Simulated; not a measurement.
**AgRhO2 under changes of volume**

One of the cells (13.334 Å³/atom); the others are scaled copies at fixed shape and fractional positions:

```xyz
4
Lattice="1.5592 0.9002 6.3331 -1.5592 0.9002 6.3331 0.0000 -1.8004 6.3331" Properties=species:S:1:pos:R:3 pbc="T T T"
Ag    0.0000    0.0000    0.0000
Rh    0.0000    0.0000    9.4997
O     0.0000    0.0000    2.1474
O     0.0000    0.0000   16.8520
```

The cell comes from a database or a generator and needn't be the stable form of this composition.

| Item | Value |
| --- | --- |
| Program | unnamed code |
| Functional | PBE |
| Potentials or basis | built-in PAW |
| Cutoff | 420 eV (not typed: the program's choice for these potentials) |
| k mesh | 10 × 10 × 10 |
| Occupations | fermi-dirac, width 0.05 eV |
| Spin | no spin polarisation |

| volume (Å³/atom) | energy over the lowest point (meV/atom) | pressure (GPa) | gap on the mesh (eV) | largest force (eV/Å) |
| --- | --- | --- | --- | --- |
| 12.534 | 13.72 | 8.1 | 0.51 | 0.269 |
| 12.801 | 3.73 | 4.0 | 0.48 | 0.113 |
| 13.067 | 0.00 | 0.5 | 0.46 | 0.030 |
| 13.334 | 1.86 | -2.6 | 0.44 | 0.162 |
| 13.601 | ? | ? | ? | ? |
| 13.867 | 19.74 | -7.9 | 0.39 | 0.392 |
| 14.134 | 34.74 | -10.1 | 0.37 | 0.493 |

**Question.** What does the run at 13.601 Å³/atom give?

**Answer.** Energy over the lowest point 8.61 meV/atom; pressure -5.4 GPa; gap on the mesh 0.41 eV; largest force 0.282 eV/Å.

Worked out: A Birch-Murnaghan fit of order 3 (a polynomial in V^(-2/3)) to the other rows has its minimum at 13.11 Å³/atom with B0 = V·E''(V) = 161 GPa and B' = 5.0 at fixed shape and positions, which overstates the stiffness. It gives 8.64 meV/atom at 13.601 Å³/atom, against the run's 8.61, and -dE/dV = -5.4 GPa, against -5.4. A straight line through the other rows of the gap, of slope -1.15 eV per unit of ln V, gives 0.41 eV, against the run's 0.41.

Energies are extrapolated to zero smearing.

A mesh can miss the band edges. Spin-orbit coupling on Ag, Rh is left out.

Run times: 7 timed runs behind this (PBE single point; inputs of 4 atoms) took 4.1 to 6.4 s of wall time each (median 4.5 s), on 2 threads of Intel Xeon Platinum 8259CL (Skylake/Cascade Lake). Launch command: `dft run input.yaml --threads 2 --pin off --max-ram 5120MiB --backend cpu --events-out ev --progress --plain --runs-dir out`. The hosts were shared with other jobs. The program was a development build.
